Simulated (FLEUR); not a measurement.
The system is Cr2C.

```
CELL_PARAMETERS angstrom
2.81554 0.00000 0.00000
-1.40777 2.43833 0.00000
0.00000 0.00000 4.23092
ATOMIC_POSITIONS crystal
Cr 0.33333 0.66667 0.75329
Cr 0.66667 0.33333 0.24671
C 0.00000 0.00000 0.50000
```

The cell comes from a database or a generator and needn't be the stable form of this composition.

Base run:

| Item | Value |
| --- | --- |
| Program | FLEUR MaX-R8.1 (later development tree) |
| Functional | PBEsol |
| Potentials or basis | all-electron |
| Basis | FLAPW |
| Kmax | 5.13 1/bohr |
| k mesh | 9 × 9 × 5 |
| Occupations | fermi-dirac, width 0.05 eV |
| Spin | collinear spin, ferromagnetic start |
| Starting moments | [3.001, 3.001, 0.0] μB |
| Hubbard terms | Cr d U = 5 eV |

Its results: band gap on the k mesh none (metal or under the smearing width); net moment 4.21 μB per cell; site moments Cr +2.06; C -0.23 μB.

Q: The run is repeated on the same cell with these changes: hubbard terms from Cr d U = 5 eV to Cr d U = 4 eV. What comes out?

A: Band gap on the k mesh none (metal or under the smearing width); net moment 1.40 μB per cell; site moments Cr +0.73; C -0.08 μB.

Caveats: the U is typed as a test and isn't derived for this compound.

Of two timed runs behind this (PBEsol+U single point; inputs of 3 atoms), the shorter needed 4.9 min of wall time and the longer 5.5 min, on one thread of AMD EPYC 9R45 (Zen 5). Launch command: `inpgen -f crystal.txt -profile fastHighL; fleur_MPI`. The hosts were shared with other jobs.
